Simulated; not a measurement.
# GaAs (P6_3mc): band structure with HSE06

Aim: the band structure of GaAs with HSE06.

Everything below comes from runs of the program. Logs are shortened: lines on timing, memory, paths and dates and some standing lists are left out, and cuts for length are marked.

## 1. Starting point

The structure is hexagonal, space group P6_3mc (No. 186). Conventional cell: a = 3.994 Å, b = 3.994 Å, c = 6.586 Å, α = 90.00°, β = 90.00°, γ = 120.00°. Around As (site symmetry 3m) lie 4 Ga at 2.45 to 2.46 Å. Ga (site symmetry 3m) has 4 As at 2.45 to 2.46 Å as nearest neighbours.

Measurements of this composition are mostly on another form, of space group No. 216.

## 2. Band structure, HSE06

Contents of input:

```
crystal:
  lattice:
    - [3.9935904432, 0.0, 0.0]
    - [-1.9967952216, 3.4585507761, 0.0]
    - [0.0, 0.0, 6.58610919]
  atoms:
    - { symbol: As, position: [0.6666666667, 0.3333333333, 0.8740159] }
    - { symbol: As, position: [0.3333333333, 0.6666666667, 0.3740159] }
    - { symbol: Ga, position: [0.6666666667, 0.3333333333, 0.4999841] }
    - { symbol: Ga, position: [0.3333333333, 0.6666666667, 0.9999841] }
hamiltonian:
  xc: hse06
  pseudopotentials: { kind: paw }
kpoints:
  mp_grid: { grid: [6, 6, 4] }
  band_path:
    path:
      - [[0.0, 0.0, 0.0], [0.5, 0.0, 0.0], [0.3333333333, 0.3333333333, 0.0], [0.0, 0.0, 0.0], [0.0, 0.0, 0.5], [0.5, 0.0, 0.5], [0.3333333333, 0.3333333333, 0.5], [0.0, 0.0, 0.5]]
      - [[0.5, 0.0, 0.5], [0.5, 0.0, 0.0]]
      - [[0.3333333333, 0.3333333333, 0.0], [0.3333333333, 0.3333333333, 0.5]]
    npoints: 4
scf:
  occupations: { method: fermi_dirac, width: 0.05 }
  n_extra_bands: 10
output:
  forces: true
  stress: true
  eigenvalues: true
  fatbands: false
```

Potentials or basis: built-in PAW.

The log of the run:

```text
Warning: output.stress: scf.convergence.dr2_threshold = 1e-7 eV (the SCF's general default) is looser than the 4e-10 eV advised for a printed stress (1e-10 eV for each atom of the cell: 4). What an SCF threshold leaves in a stress goes as its square root, and in the free energy as the threshold itself, and one threshold admits the most on a small cell: of the crystals measured, under no hybrid functional and no lock of the moments, on runs that ended without the residual-converged pass, on stresses that held no estimate of that error, the worst erred by over 100 MPa in a component at 1e-7 eV an atom and by under 5 at 1e-10. Set scf.convergence.dr2_threshold to 4e-10 eV or tighter. The threshold is an SCF's pass mark: one that does not reach it within its budget of iterations ends unconverged, or closes short of it on a stop that the run arms, and scf.convergence.dr2_threshold's page says what that costs each kind of run
Warning: output.stress: scf.exx.energy_threshold = 1e-6 eV is looser than the 4e-8 eV advised for a stress under a hybrid functional (1e-8 eV for each atom of the cell: 4). Every SCF of the exchange loop can meet its threshold on dr2 while the loop round them stops early: no threshold on dr2 bounds what that leaves in the stress. Set scf.exx.energy_threshold to 4e-8 eV or tighter. The threshold is the loop's pass mark: a loop that does not reach it within its budget of cycles ends unconverged, and scf.exx.energy_threshold's page has the law
scf.n_extra_bands = 10 over 28 filled bands (N_el = 56.0): the run solves 38 bands
GPUs: using 1 of 1 available (devices: 1).
Engine: dft, x86_64-unknown-linux-gnu
Pseudopotentials: kind: paw
Pseudopotential: As, paw, valence charge 15, recommended cutoff 420 eV (normal), As.paw
Pseudopotential: Ga, paw, valence charge 13, recommended cutoff 420 eV (normal), Ga.paw
Functional definition: HSE06
  parameter a = 0.25
  parameter omega = 0.11/bohr
  exchange = pbe_x - a*pbe_x_sr(omega) + a*exact_x_sr(omega)
  correlation = pbe_c
device memory: the entry about to start is reckoned to put 1.1 GiB on a device that reports 66.4 GiB free (of which the cap on the GPU budget leaves the run 18.0 GiB)
GPU FFT provider: cuFFT
GPU libraries: cuBLAS 13.8.2, cuFFT 12.4.0, cuSOLVER 12.3.4
Crystal: 4 atoms, lattice volume = 90.968 Å³
Basis set: ecut = 420 eV, 1763 PW (Γ), exchange–correlation on 54×54×90 points (8 copies of the dense FFT grid, shifted against one another)
Bands: 38, of which v1, the nominal top of the filled ones, is band 28 counted from 1 (27 counted from 0)
Symmetry: 12 space group operations
Space group: P63mc (ITA 186), of the structure as read, at distance tolerance 4.5e-5 Å
k-points: 21 of 144 (time reversal used)
Non-local potential: As, projectors of the file, l = 0: 2, l = 1: 2, l = 2: 3, l = 3: 1
Non-local potential: Ga, projectors of the file, l = 0: 2, l = 1: 2, l = 2: 3, l = 3: 1
PAW form: soft (Blöchl's): semilocal exchange-correlation on the pseudo side does not see the compensation charge
PAW frozen core: As, regenerated for the run's functional, and the local potential with it (the file was generated under x = pbe(κ = 0.804, μ = 0.2195149727645171), c = pbe(β = 0.06672455060314922))
PAW frozen core: Ga, regenerated for the run's functional, and the local potential with it (the file was generated under x = pbe(κ = 0.804, μ = 0.2195149727645171), c = pbe(β = 0.06672455060314922))
PAW one-centre angular grid: As, 590 points (default); XC on 64 Gauss nodes
PAW one-centre angular grid: Ga, 590 points (default); XC on 64 Gauss nodes
Initial density: superposition of atomic densities (neutral atoms: chi_scale 0, normalization atom), corrected by the library's trained network
[... 51 lines left out ...]
NSCF: frozen V_eff on 39 k-points, pencils in batches of 32, up to order 168
hybrid SCF converged: 2 outer / 13 inner (+4 warm-up), last move |dexx| = 1.97e-6 eV, tail = 6.12e-8 eV
Stability not checked: this state was not tested for a lower state beside it, because the functional holds exact exchange (a hybrid, or Hartree-Fock), whose exchange loop this test does not read (fock_operator; see scf.lower_state_search)
Free energy (F): -17283.148951 eV
Frozen-core exchange: fock
Harris-Foulkes:  -17283.148951 eV  (|F-HF|=4.37e-11)
Internal energy: -17283.148951 eV  (E = F + TS)
E sigma→0 (E₀):  -17283.148951 eV
Entropy (-TS):   -0.000000 eV (-0.000 meV/atom)
Fermi energy:    8.490081 eV
--- Per-component energies (eV) ---
  E_band       = -779.505682
  E_kinetic    = 435.073649
  E_local      = -7873.527362  (includes V_loc(G=0)·N_el)
  E_nonlocal   = -489.377938
  E_hartree    = 3973.960139
  E_xc         = -238.584614
  E_vxc        = -219.777583  (∫ρ·V_xc dr)
  E_exx        = -218.690145  (= α·E_x^exact, valence–valence)
  E_paw        = -7492.559737  (= ΣΔE_a)
  E_vpaw       = -142.436767  (= ΣTr[D̂ρ^β])
  E_aug_tail   = -0.000247  (compensation charges beyond the density's cutoff)
  E_ewald      = -5378.146699
  E_core_change = -1.295996  (= ΣΔE_core)
  E_smearing   = -0.000000  (= −TS)
  E_closure    = -0.000000  (closes the sum)
  Σ components = -17283.148951   (vs F -17283.148951, Δ=-3.64e-12)
--- Forces (eV/Å), atoms counted from 1 ---
  atom   1  As     0.00000000     0.00000000    -0.00716809
  atom   2  As     0.00000000    -0.00000000    -0.00716809
  atom   3  Ga    -0.00000000     0.00000000     0.00715459
  atom   4  Ga    -0.00000000    -0.00000000     0.00715459
  max |Σ_I F_I| component: 2.70e-5 eV/Å
--- Stress (GPa, compression-positive) ---
        0.726679       0.000000       0.000000
       -0.000000       0.726679       0.000000
        0.000000       0.000000       0.422657
  P = ⅓ Tr σ = 0.6253 GPa (6.253 kbar)
--- Band table (eV; the first three rows and the last of 21) ---
  k-point 0: bands = ["-30.8581", "-30.8578", "-30.8540", "-30.8540", "-30.8536", "-30.8536", "-30.8437", "-30.8437", "-30.8432", "-30.8432", "-9.7848", "-9.7345", "-9.7312", "-9.7312", "-9.7193", "-9.7193", "-9.6610", "-9.6610", "-9.6509", "-9.6509", "-6.2280", "-4.3425", "0.5005", "6.4400", "6.4400", "7.6097", "7.7984", "7.7984", "9.1557", "9.2335", "12.0546", "12.0546", "12.4602", "14.0884", "14.0884", "15.9847", "16.6788", "16.6788"]
  k-point 1: bands = ["-30.8581", "-30.8579", "-30.8540", "-30.8540", "-30.8537", "-30.8537", "-30.8437", "-30.8437", "-30.8433", "-30.8433", "-9.7776", "-9.7420", "-9.7297", "-9.7297", "-9.7213", "-9.7213", "-9.6593", "-9.6593", "-9.6522", "-9.6522", "-6.0360", "-4.7608", "1.3293", "5.6644", "6.5996", "6.5996", "7.5449", "7.5449", "9.4432", "10.3854", "12.2979", "12.2979", "12.5696", "13.6707", "13.6707", "16.4003", "16.7154", "17.2910"]
  k-point 2: bands = ["-30.8580", "-30.8580", "-30.8538", "-30.8538", "-30.8538", "-30.8538", "-30.8435", "-30.8435", "-30.8435", "-30.8435", "-9.7598", "-9.7598", "-9.7258", "-9.7258", "-9.7258", "-9.7258", "-9.6555", "-9.6555", "-9.6555", "-9.6555", "-5.4938", "-5.4938", "3.2608", "3.2608", "7.0283", "7.0283", "7.0283", "7.0283", "10.0214", "10.0214", "12.9112", "12.9112", "12.9112", "12.9112", "14.5381", "14.5381", "17.2739", "17.2739"]
  k-point 20: bands = ["-30.8573", "-30.8573", "-30.8537", "-30.8537", "-30.8535", "-30.8535", "-30.8431", "-30.8431", "-30.8431", "-30.8431", "-9.7969", "-9.7969", "-9.7063", "-9.7063", "-9.7048", "-9.7048", "-9.6585", "-9.6585", "-9.6583", "-9.6583", "-3.6736", "-3.6736", "0.5041", "0.5041", "3.6201", "3.6201", "5.9055", "5.9055", "10.5850", "10.5850", "13.2733", "13.2733", "15.0311", "15.0311", "16.4774", "16.4774", "16.6876", "16.6876"]
```

It took 1.9 min on 1 × NVIDIA H100 80GB HBM3 with 2 threads of AMD EPYC 7R13 (Zen 3), shared host; peak memory 3.6 GiB.

Results:

```
Free energy             : -17283.1490 eV
Pressure                : 0.6 GPa
Largest force           : 0.007 eV/Å
Band gap on the k mesh  : 1.36 eV, direct
Band gap along the path : 1.36 eV, direct
```

Forces in eV/Å, atoms in the order of the input:
```
As   0.000  0.000 -0.007
As   0.000  0.000 -0.007
Ga   0.000  0.000  0.007
Ga   0.000  0.000  0.007
```

Levels at the corners of the path, in eV from the valence-band top:
```tsv
point	band 24	band 25	band 26	band 27	band 28	band 29	band 30	band 31	band 32	band 33
Γ	-1.36	-1.36	-0.19	0.00	0.00	1.36	1.44	4.26	4.26	4.66
M	-6.31	-4.47	-2.96	-2.59	-1.33	1.95	3.10	4.48	5.36	6.45
K	-6.78	-4.93	-3.32	-3.32	-3.08	2.81	5.75	5.75	7.38	7.38
Γ	-1.36	-1.36	-0.19	0.00	0.00	1.36	1.44	4.26	4.26	4.66
A	-4.54	-0.77	-0.77	-0.77	-0.77	2.22	2.22	5.11	5.11	5.11
L	-7.31	-2.37	-2.37	-2.28	-2.28	1.95	1.95	3.60	3.60	7.80
H	-7.29	-4.18	-4.18	-1.89	-1.89	2.79	2.79	5.47	5.47	7.23
A	-4.54	-0.77	-0.77	-0.77	-0.77	2.22	2.22	5.11	5.11	5.11
L	-7.31	-2.37	-2.37	-2.28	-2.28	1.95	1.95	3.60	3.60	7.80
M	-6.31	-4.47	-2.96	-2.59	-1.33	1.95	3.10	4.48	5.36	6.45
K	-6.78	-4.93	-3.32	-3.32	-3.08	2.81	5.75	5.75	7.38	7.38
H	-7.29	-4.18	-4.18	-1.89	-1.89	2.79	2.79	5.47	5.47	7.23
```

Caveat: the PAW data sets come from PBE, with cores solved anew for the run's functional, which leaves a small shift of forces and pressure; the thresholds are loose for stress.
